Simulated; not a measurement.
# NbN: what symmetry allows forces and stress to be

```
CELL_PARAMETERS angstrom
2.99554 0.00000 0.00000
-1.49777 2.59422 0.00000
0.00000 0.00000 5.42514
ATOMIC_POSITIONS crystal
Nb 0.33333 0.66667 0.25000
Nb 0.66667 0.33333 0.75000
N 0.00000 0.00000 0.96170
N 0.00000 0.00000 0.53830
```

Computed with DFT PBEsol, scalar-relativistic, plane waves, PAW.

Settings: cutoff 420 eV, Γ-centred mesh 15×15×8 on the computed 4-atom cell, Gaussian smearing of 0.10 eV; no spin polarisation.

This distorted cell has space group P-6m2, with 12 operations.

Problem. Without a calculation: in which directions can each atom feel a force?

Solution. A force must be left unchanged by every operation that keeps its atom in place, so it lies in the space that those operations leave fixed. Atoms that the group maps onto each other feel forces of one size.
```json
{"atom": "Nb1", "site symmetry": "-6m2", "operations at the site": "12", "equivalent to atom": "1", "allowed force (Cartesian)": "none"}
{"atom": "Nb2", "site symmetry": "-6m2", "operations at the site": "12", "equivalent to atom": "2", "allowed force (Cartesian)": "none"}
{"atom": "N3", "site symmetry": "3m.", "operations at the site": "6", "equivalent to atom": "3", "allowed force (Cartesian)": "along (0.00, 0.00, 1.00)"}
{"atom": "N4", "site symmetry": "3m.", "operations at the site": "6", "equivalent to atom": "3", "allowed force (Cartesian)": "along (0.00, 0.00, 1.00)"}
```

That leaves 1 independent force component of 12. A relaxation in this cell that keeps the symmetry moves the atoms in these directions alone.

Problem. And the stress tensor?

Solution. It must be invariant under the point group, which leaves 2 independent components: yz, xz, xy vanish; xx = yy.

Problem. Do the computed values obey this?

Solution. Yes. Forces (eV/Å):
```
Nb1  0.000  0.000  0.000
Nb2  0.000  0.000  0.000
N3   0.000  0.000  4.841
N4   0.000  0.000 -4.841
```

Stress (GPa, compression positive, xx yy zz yz xz xy): 1.59 1.59 16.29 0.00 0.00 0.00. The program imposes the same operations on density, forces and stress, so this confirms the analysis and is no independent test of the calculation.

This form isn't the usual stable structure of the compound.

Run time: the PBEsol single point behind this (4 atoms in its input) took 9 s of wall time on one thread (processor not recorded). The program was a development build.
